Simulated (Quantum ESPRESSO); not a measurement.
# AlAs (F-43m) in Quantum ESPRESSO: settings compared, part 2 of 3

Quantum ESPRESSO 7.5.

## (3) Dielectric tensor, PBE

Contents of pw.in:

```
&CONTROL
  calculation = 'scf'
  prefix = 'pwscf'
  outdir = './tmp'
  pseudo_dir = './pseudo'
  tprnfor = .true.
  tstress = .true.
  disk_io = 'low'
/
&SYSTEM
  ibrav = 0
  nat = 2
  ntyp = 2
  ecutwfc = 84
  nbnd = 15
  occupations = 'smearing'
  smearing = 'fd'
  degauss = 0.00367493
/
&ELECTRONS
  conv_thr = 4d-10
  electron_maxstep = 120
  mixing_beta = 0.5
/
ATOMIC_SPECIES
As    74.9216 As.upf
Al    26.9815 Al.upf
CELL_PARAMETERS angstrom
   0.0000000000    2.8304000000    2.8304000000
   2.8304000000    0.0000000000    2.8304000000
   2.8304000000    2.8304000000    0.0000000000
ATOMIC_POSITIONS crystal
As     0.7500000000    0.7500000000    0.7500000000
Al     0.0000000000    0.0000000000    0.0000000000
K_POINTS automatic
6 6 6 1 1 1
```

Contents of scf2.in:

```
&CONTROL
  calculation = 'scf'
  prefix = 'pwscf'
  outdir = './tmp'
  pseudo_dir = './pseudo'
  tprnfor = .true.
  tstress = .true.
  disk_io = 'low'
/
&SYSTEM
  ibrav = 0
  nat = 2
  ntyp = 2
  ecutwfc = 84
  nbnd = 15
  occupations = 'fixed'
/
&ELECTRONS
  conv_thr = 1d-13
  electron_maxstep = 120
  mixing_beta = 0.5
  startingpot = 'file'
  startingwfc = 'file'
/
ATOMIC_SPECIES
As    74.9216 As.upf
Al    26.9815 Al.upf
CELL_PARAMETERS angstrom
   0.0000000000    2.8304000000    2.8304000000
   2.8304000000    0.0000000000    2.8304000000
   2.8304000000    2.8304000000    0.0000000000
ATOMIC_POSITIONS crystal
As     0.7500000000    0.7500000000    0.7500000000
Al     0.0000000000    0.0000000000    0.0000000000
K_POINTS automatic
6 6 6 1 1 1
```

Contents of ph.in:

```
dielectric of AlAs
&INPUTPH
  prefix = 'pwscf'
  outdir = './tmp'
  tr2_ph = 1d-18
  fildyn = 'dyn'
  niter_ph = 90
  alpha_mix(1) = 0.7
  epsil = .true.
  trans = .false.
  zeu = .true.
/
0.0000000000 0.0000000000 0.0000000000
```

Potentials or basis: PseudoDojo 0.4.1 SR PBE standard.

Command:

```bash
$ OMP_NUM_THREADS=1 pw.x -in pw.in > pw.out
$ OMP_NUM_THREADS=1 pw.x -in scf2.in > scf2.out
$ OMP_NUM_THREADS=1 ph.x -in ph.in > ph.out
```

pw.out:

```text
This program is part of the open-source Quantum ESPRESSO suite
     for quantum simulation of materials; please cite
[... 9 lines left out ...]
     --------------------
     sticks:   dense  smooth     PW     G-vecs:    dense   smooth      PW
     Sum        1333    1333    385                31879    31879    5065

     Using Slab Decomposition

     bravais-lattice index     =            0
     lattice parameter (alat)  =       7.5642  a.u.
     unit-cell volume          =     306.0343 (a.u.)^3
     number of atoms/cell      =            2
     number of atomic types    =            2
     number of electrons       =        18.00
     number of Kohn-Sham states=           15
     kinetic-energy cutoff     =      84.0000  Ry
     charge density cutoff     =     336.0000  Ry
     scf convergence threshold =      4.0E-10
     mixing beta               =       0.5000
     number of iterations used =            8  plain     mixing
     Exchange-correlation= PBE
                           (   1   4   3   4   0   0   0)

     celldm(1)=   7.564177  celldm(2)=   0.000000  celldm(3)=   0.000000
     celldm(4)=   0.000000  celldm(5)=   0.000000  celldm(6)=   0.000000

     crystal axes: (cart. coord. in units of alat)
               a(1) = (   0.000000   0.707107   0.707107 )
               a(2) = (   0.707107   0.000000   0.707107 )
               a(3) = (   0.707107   0.707107   0.000000 )

     reciprocal axes: (cart. coord. in units 2 pi/alat)
               b(1) = ( -0.707107  0.707107  0.707107 )
               b(2) = (  0.707107 -0.707107  0.707107 )
               b(3) = (  0.707107  0.707107 -0.707107 )

     PseudoPot. # 1 for As read from file:
     As.upf
     Pseudo is Norm-conserving + core correction, Zval = 15.0
     Generated using ONCVPSP code by D. R. Hamann
     Using radial grid of 1358 points,  6 beta functions with:
                l(1) =   0
                l(2) =   0
                l(3) =   1
                l(4) =   1
                l(5) =   2
                l(6) =   2

     PseudoPot. # 2 for Al read from file:
     Al.upf
     Pseudo is Norm-conserving + core correction, Zval =  3.0
     Generated using ONCVPSP code by D. R. Hamann
     Using radial grid of 1876 points,  6 beta functions with:
                l(1) =   0
                l(2) =   0
                l(3) =   1
                l(4) =   1
                l(5) =   2
                l(6) =   2

     atomic species   valence    mass     pseudopotential
     As               15.00    74.92160     As( 1.00)
     Al                3.00    26.98150     Al( 1.00)

     24 Sym. Ops. (no inversion) found

   Cartesian axes

     site n.     atom                  positions (alat units)
         1        As     tau(   1) = (   1.0606602   1.0606602   1.0606602  )
         2        Al     tau(   2) = (   0.0000000   0.0000000   0.0000000  )

     number of k points=    28  Fermi-Dirac smearing, width (Ry)=  0.0037
                       cart. coord. in units 2pi/alat
        k(    1) = (   0.0589256   0.0589256   0.0589256), wk =   0.0185185
        k(    2) = (   0.1767767   0.1767767  -0.0589256), wk =   0.0555556
        k(    3) = (   0.2946278   0.2946278  -0.1767767), wk =   0.0555556
        k(    4) = (  -0.2946278  -0.2946278   0.4124790), wk =   0.0555556
        k(    5) = (  -0.1767767  -0.1767767   0.2946278), wk =   0.0555556
        k(    6) = (  -0.0589256  -0.0589256   0.1767767), wk =   0.0555556
[... 20 lines left out ...]
        k(   27) = (   0.2946278   0.2946278   0.2946278), wk =   0.0185185
        k(   28) = (  -0.2946278  -0.2946278   0.8838835), wk =   0.0555556

     Dense  grid:    31879 G-vectors     FFT dimensions: (  45,  45,  45)

     Initial potential from superposition of free atoms

     starting charge      17.9973, renormalised to      18.0000
     Starting wfcs are   13 randomized atomic wfcs +    2 random wfcs

     Self-consistent Calculation

     iteration #  1     ecut=    84.00 Ry     beta= 0.50
     Davidson diagonalization with overlap
     ethr =  1.00E-02,  avg # of iterations =  6.2

     Threshold (ethr) on eigenvalues was too large:
     Diagonalizing with lowered threshold

     Davidson diagonalization with overlap
     ethr =  3.55E-04,  avg # of iterations =  3.1

     total energy              =    -216.83379229 Ry
     estimated scf accuracy    <       0.06408465 Ry

     iteration #  2     ecut=    84.00 Ry     beta= 0.50
     Davidson diagonalization with overlap
     ethr =  3.56E-04,  avg # of iterations =  1.8
[... 43 lines left out ...]
     total energy              =    -216.83978449 Ry
     estimated scf accuracy    <          3.6E-09 Ry

     iteration #  9     ecut=    84.00 Ry     beta= 0.50
     Davidson diagonalization with overlap
     ethr =  1.99E-11,  avg # of iterations =  2.0

     End of self-consistent calculation

          k = 0.0589 0.0589 0.0589 (  3927 PWs)   bands (ev):

   -27.9610 -27.9609 -27.9609 -27.9497 -27.9497  -5.3021   5.7180   6.4229
     6.4229   9.0720  10.9140  10.9345  10.9345  15.1938  15.1942

          k = 0.1768 0.1768-0.0589 (  3967 PWs)   bands (ev):

   -27.9609 -27.9607 -27.9605 -27.9497 -27.9496  -4.9533   3.8845   5.5920
     6.2963   9.7031  11.1889  11.2157  12.2913  14.1064  15.1989

          k = 0.2946 0.2946-0.1768 (  3962 PWs)   bands (ev):

   -27.9607 -27.9602 -27.9602 -27.9496 -27.9495  -4.2562   1.7408   5.1759
     5.8417   9.2744  11.3023  11.4012  14.0282  15.1777  16.0540

          k =-0.2946-0.2946 0.4125 (  3973 PWs)   bands (ev):

   -27.9606 -27.9601 -27.9600 -27.9496 -27.9495  -3.9278   1.0199   5.2133
     5.5464   9.1225  10.9928  11.4849  14.5177  16.3513  18.0040

          k =-0.1768-0.1768 0.2946 (  3969 PWs)   bands (ev):
[... 6 lines left out ...]
   -27.9610 -27.9607 -27.9607 -27.9497 -27.9496  -5.1233   4.7242   6.0088
     6.1109   9.7952  10.4416  11.5860  11.7256  14.0236  15.5309

          k = 0.2946 0.0589 0.0589 (  3969 PWs)   bands (ev):

   -27.9612 -27.9603 -27.9603 -27.9499 -27.9494  -4.7815   3.6464   5.4376
     5.4534   9.6410  10.6082  12.2976  12.5990  13.9603  16.1939

          k = 0.4125 0.1768-0.0589 (  3979 PWs)   bands (ev):

   -27.9611 -27.9599 -27.9598 -27.9499 -27.9492  -4.2010   2.2626   4.3819
     5.1440   9.6814  10.9305  11.9848  13.4961  15.6340  17.5549

          k =-0.1768-0.4125 0.5303 (  3983 PWs)   bands (ev):

   -27.9607 -27.9600 -27.9596 -27.9497 -27.9493  -3.6979   1.2728   3.8013
     4.9636   9.7715  11.2464  13.1267  13.6403  15.4764  17.5679

          k =-0.0589-0.2946 0.4125 (  3975 PWs)   bands (ev):

   -27.9607 -27.9601 -27.9598 -27.9497 -27.9494  -3.9956   1.8350   3.8156
     5.3583  10.2661  11.0858  12.4641  13.2122  15.1211  16.8823

          k = 0.0589-0.1768 0.2946 (  3968 PWs)   bands (ev):

   -27.9610 -27.9603 -27.9602 -27.9498 -27.9494  -4.6313   3.0194   4.9744
     5.8554  10.0635  10.8088  12.1306  12.2761  14.3494  16.2058

          k = 0.5303 0.0589 0.0589 (  3995 PWs)   bands (ev):

   -27.9616 -27.9594 -27.9594 -27.9501 -27.9490  -3.8171   1.7430   4.3266
     4.5846   8.4785   9.4799  14.6975  15.0069  16.9227  18.2899

          k =-0.0589-0.5303 0.6482 (  3990 PWs)   bands (ev):

   -27.9613 -27.9595 -27.9591 -27.9501 -27.9490  -3.4414   1.2897   3.5917
     4.2664   8.8947  10.2238  14.2350  15.7127  16.4157  18.2437

          k = 0.0589-0.4125 0.5303 (  3989 PWs)   bands (ev):

   -27.9607 -27.9600 -27.9594 -27.9498 -27.9493  -3.5438   1.4164   3.1369
     4.7353   9.5669  12.2194  13.2476  14.0731  14.6959  16.6061

          k = 0.1768-0.2946 0.4125 (  3977 PWs)   bands (ev):

   -27.9607 -27.9601 -27.9599 -27.9496 -27.9494  -3.9624   1.3557   4.5731
     5.4224   9.7341  10.8421  12.1177  13.8759  15.8923  17.0641

          k =-0.6482 0.0589 0.0589 (  3984 PWs)   bands (ev):

   -27.9616 -27.9591 -27.9591 -27.9502 -27.9489  -3.4573   1.1900   4.0827
     4.3948   8.1851   9.1545  16.0814  16.1688  17.6216  18.5326

          k =-0.5303 0.1768-0.0589 (  3992 PWs)   bands (ev):

   -27.9612 -27.9596 -27.9594 -27.9500 -27.9491  -3.7518   1.6575   3.8907
     4.5611   9.1797  10.4882  13.0029  14.8668  16.8201  17.8883

          k =-0.4125 0.0589 0.0589 (  3992 PWs)   bands (ev):

   -27.9614 -27.9598 -27.9598 -27.9500 -27.9492  -4.3170   2.6215   4.7958
     4.9498   8.9969  10.1120  13.2922  13.7679  15.3469  17.1442

          k = 0.1768 0.1768 0.1768 (  3966 PWs)   bands (ev):

   -27.9608 -27.9605 -27.9605 -27.9496 -27.9496  -4.7946   3.1160   6.0210
     6.0210   9.1170  11.4205  11.4205  12.9522  14.8350  14.8350

          k = 0.2946 0.2946 0.0589 (  3981 PWs)   bands (ev):
[... 21 lines left out ...]
   -27.9608 -27.9600 -27.9594 -27.9498 -27.9492  -3.6472   1.5252   3.4366
     4.5818  10.3908  11.2140  12.1216  14.7327  15.2917  17.1008

          k =-0.0589-0.2946 0.6482 (  3982 PWs)   bands (ev):

   -27.9608 -27.9600 -27.9591 -27.9499 -27.9492  -3.4252   1.4071   3.2602
     4.0228  10.2030  11.6851  12.4185  13.8210  16.3308  18.3312

          k =-0.7660 0.1768 0.1768 (  3983 PWs)   bands (ev):

   -27.9611 -27.9595 -27.9594 -27.9500 -27.9491  -3.4730   1.3417   3.1754
     4.7205   8.7807  11.5056  14.2620  14.4344  15.8039  16.5886

          k = 0.2946 0.2946 0.2946 (  3957 PWs)   bands (ev):

   -27.9607 -27.9601 -27.9601 -27.9495 -27.9495  -4.0954   1.2276   5.7167
     5.7167   8.7021  11.2455  11.2455  14.2711  16.7967  16.8197

          k =-0.2946-0.2946 0.8839 (  3977 PWs)   bands (ev):

   -27.9606 -27.9601 -27.9598 -27.9496 -27.9494  -3.8081   1.1669   4.2095
     5.3851   9.5740  11.2729  12.0849  14.6656  15.9051  16.3318

     the Fermi energy is     7.2982 ev

!    total energy              =    -216.83978450 Ry
     estimated scf accuracy    <          2.5E-10 Ry
     smearing contrib. (-TS)   =      -0.00000000 Ry
     internal energy E=F+TS    =    -216.83978449 Ry

     The total energy is F=E-TS. E is the sum of the following terms:
     one-electron contribution =    -135.00381203 Ry
     hartree contribution      =      74.91131353 Ry
     xc contribution           =     -49.70855994 Ry
     ewald contribution        =    -107.03872604 Ry

     convergence has been achieved in   9 iterations

     Forces acting on atoms (cartesian axes, Ry/au):

     atom    1 type  1   force =     0.00000000    0.00000000    0.00000000
     atom    2 type  2   force =     0.00000000    0.00000000    0.00000000

     Total force =     0.000000     Total SCF correction =     0.000000

     Computing stress (Cartesian axis) and pressure

          total   stress  (Ry/bohr**3)                   (kbar)     P=       25.64
   0.00017432   0.00000000   0.00000000           25.64        0.00        0.00
   0.00000000   0.00017432   0.00000000            0.00       25.64        0.00
   0.00000000   0.00000000   0.00017432            0.00        0.00       25.64

=------------------------------------------------------------------------------=
   JOB DONE.
=------------------------------------------------------------------------------=
```

Run time: 12 min. Hardware: 1 thread of Intel Xeon at 2.50GHz (Skylake/Cascade Lake), shared host; peak memory 0.09 GiB.

Results:

| Item | Value |
| --- | --- |
| Free energy | -2950.2556 eV |
| Pressure | 2.6 GPa |
| Electronic dielectric tensor (diagonal) | 9.28 |
| Born charges (mean of the diagonal) | As -2.12; Al +2.11 e |

Electronic dielectric tensor:
```
9.28 0.00 0.00
0.00 9.28 0.00
0.00 0.00 9.28
```

Born effective charge tensors (e):
atom 1, As
```
-2.12  0.00  0.00
 0.00 -2.12  0.00
 0.00  0.00 -2.12
```
atom 2, Al
```
2.11 0.00 0.00
0.00 2.11 0.00
0.00 0.00 2.11
```

## (4) Dielectric tensor, PBEsol

pw.in is that of step 3.

scf2.in is that of step 3.

ph.in is that of step 3.

Potentials or basis: PseudoDojo 0.4.1 SR PBEsol standard.

Command:

```bash
$ OMP_NUM_THREADS=1 pw.x -in pw.in > pw.out
$ OMP_NUM_THREADS=1 pw.x -in scf2.in > scf2.out
$ OMP_NUM_THREADS=1 ph.x -in ph.in > ph.out
```

pw.out:

```text
This program is part of the open-source Quantum ESPRESSO suite
     for quantum simulation of materials; please cite
[... 9 lines left out ...]
     --------------------
     sticks:   dense  smooth     PW     G-vecs:    dense   smooth      PW
     Sum        1333    1333    385                31879    31879    5065

     Using Slab Decomposition

     bravais-lattice index     =            0
     lattice parameter (alat)  =       7.5642  a.u.
     unit-cell volume          =     306.0343 (a.u.)^3
     number of atoms/cell      =            2
     number of atomic types    =            2
     number of electrons       =        18.00
     number of Kohn-Sham states=           15
     kinetic-energy cutoff     =      84.0000  Ry
     charge density cutoff     =     336.0000  Ry
     scf convergence threshold =      4.0E-10
     mixing beta               =       0.5000
     number of iterations used =            8  plain     mixing
[... 253 lines left out ...]

          k =-0.5303 0.1768-0.0589 (  3992 PWs)   bands (ev):

   -28.0695 -28.0679 -28.0676 -28.0576 -28.0566  -3.8696   1.5474   3.7689
     4.4491   8.9947  10.3255  12.8491  14.7267  16.6413  17.7467

          k =-0.4125 0.0589 0.0589 (  3992 PWs)   bands (ev):
[... 51 lines left out ...]
   -28.0688 -28.0683 -28.0681 -28.0572 -28.0570  -3.9249   1.0451   4.0915
     5.2850   9.4107  11.1033  11.9441  14.4851  15.7237  16.1910

     the Fermi energy is     7.1472 ev

!    total energy              =    -216.57014778 Ry
     estimated scf accuracy    <          4.3E-11 Ry
     smearing contrib. (-TS)   =      -0.00000000 Ry
     internal energy E=F+TS    =    -216.57014778 Ry

     The total energy is F=E-TS. E is the sum of the following terms:
     one-electron contribution =    -135.18884589 Ry
     hartree contribution      =      74.85196853 Ry
     xc contribution           =     -49.19454437 Ry
     ewald contribution        =    -107.03872604 Ry

     convergence has been achieved in  11 iterations

     Forces acting on atoms (cartesian axes, Ry/au):

     atom    1 type  1   force =    -0.00000000   -0.00000000   -0.00000000
     atom    2 type  2   force =     0.00000000    0.00000000    0.00000000

     Total force =     0.000000     Total SCF correction =     0.000000

     Computing stress (Cartesian axis) and pressure

          total   stress  (Ry/bohr**3)                   (kbar)     P=        5.16
   0.00003506  -0.00000000  -0.00000000            5.16       -0.00       -0.00
  -0.00000000   0.00003506  -0.00000000           -0.00        5.16       -0.00
  -0.00000000  -0.00000000   0.00003506           -0.00       -0.00        5.16

=------------------------------------------------------------------------------=
   JOB DONE.
=------------------------------------------------------------------------------=
```

scf2.out:

```text
This program is part of the open-source Quantum ESPRESSO suite
     for quantum simulation of materials; please cite
[... 9 lines left out ...]
     --------------------
     sticks:   dense  smooth     PW     G-vecs:    dense   smooth      PW
     Sum        1333    1333    385                31879    31879    5065
[... 295 lines left out ...]
   0.00003523   0.00000000  -0.00000000            5.18        0.00       -0.00
   0.00000000   0.00003523   0.00000000            0.00        5.18        0.00
  -0.00000000   0.00000000   0.00003523           -0.00        0.00        5.18

=------------------------------------------------------------------------------=
   JOB DONE.
=------------------------------------------------------------------------------=
```

ph.out:

```text
This program is part of the open-source Quantum ESPRESSO suite
     for quantum simulation of materials; please cite
         "P. Giannozzi et al., J. Phys.:Condens. Matter 21 395502 (2009);
         "P. Giannozzi et al., J. Phys.:Condens. Matter 29 465901 (2017);
         "P. Giannozzi et al., J. Chem. Phys. 152 154105 (2020);
     in publications or presentations arising from this work. More details at

     IMPORTANT: XC functional enforced from input :
[... 187 lines left out ...]
      E*z (        0.00000        0.00000        2.12501 )

     INITIALIZATION:

     DIELECTRIC CONSTANT AND EFFECTIVE CHARGES:

      Additional routines

=------------------------------------------------------------------------------=
   JOB DONE.
=------------------------------------------------------------------------------=
```

Run time: 14 min. Hardware: 1 thread of Intel Xeon at 2.50GHz (Skylake/Cascade Lake), shared host; peak memory 0.09 GiB.

Results:

```
Free energy                             : -2946.5870 eV
Pressure                                : 0.5 GPa
Electronic dielectric tensor (diagonal) : 9.47
Born charges (mean of the diagonal)     : As -2.13; Al +2.12 e
```

Electronic dielectric tensor:
```
9.47 0.00 0.00
0.00 9.47 0.00
0.00 0.00 9.47
```

Born effective charge tensors (e):
atom 1, As
```
-2.13  0.00  0.00
 0.00 -2.13  0.00
 0.00  0.00 -2.13
```
atom 2, Al
```
2.12 0.00 0.00
0.00 2.12 0.00
0.00 0.00 2.12
```

(Continued in part 3 of 3.)
